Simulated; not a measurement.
# BaAs₂Pd₂: experiment and calculation

**What was measured.**

From “Superconductivity at 3.85 K in BaPd2As2 with the ThCr2Si2-type structure”, 2015, arxiv:1512.06340, for a bulk crystal of BaAs2Pd2 at 300 K: lattice constant a 4.489 ± 0.002 Å; lattice constant c 10.322 ± 0.003 Å.

The runs below are set against these values where they give the same quantity.

Method: DFT PBE, scalar-relativistic, plane waves, PAW.

Plane waves to 420 eV, a k mesh through Γ of 12×12×12 on the computed 5-atom cell and Gaussian smearing (0.10 eV); no spin polarisation.

Relaxed structure, symmetry kept:

```xyz
5
Lattice="-2.2613 2.2613 5.3115 2.2613 -2.2613 5.3115 2.2613 2.2613 -5.3115" Properties=species:S:1:pos:R:3 pbc="T T T"
Ba    0.0000    0.0000    0.0000
As    0.0000    0.0000    6.7011
As    0.0000    0.0000    3.9218
Pd    2.2613    0.0000    2.6557
Pd    0.0000    2.2613    2.6557
```

* Space group: I4/mmm (No. 139)
* Volume per atom: 21.73 Å³
* Formation energy from the elements' standard states (uncorrected): -0.760 eV/atom
* Kohn–Sham band gap: none (metal)
* Density of states at the Fermi level: 2.21 states/eV per cell
* Löwdin character within 0.5 eV of the Fermi level: As 4p 49 %, Pd 4d 34 %, unprojected 14 %
* Bader charges (e): Ba (1 in the cell) 1.25, As (2 in the cell) -0.32, Pd (2 in the cell) -0.30

Spin-orbit coupling is left out, which matters for the bands of heavy elements.

A measured lattice constant a of BaAs2Pd2 is 4.489 Å (300 K; the paper above); the calculated 4.523 Å misses it by +0.7 %. Against the measured lattice constant c of BaAs2Pd2, 10.322 Å (300 K; the paper above), the calculated 10.623 Å is off by +2.9 %. The calculation is for 0 K without zero-point motion.

Cost: 1 run of about 3.2 core-minutes, on Arm Neoverse V2 (shared hosts).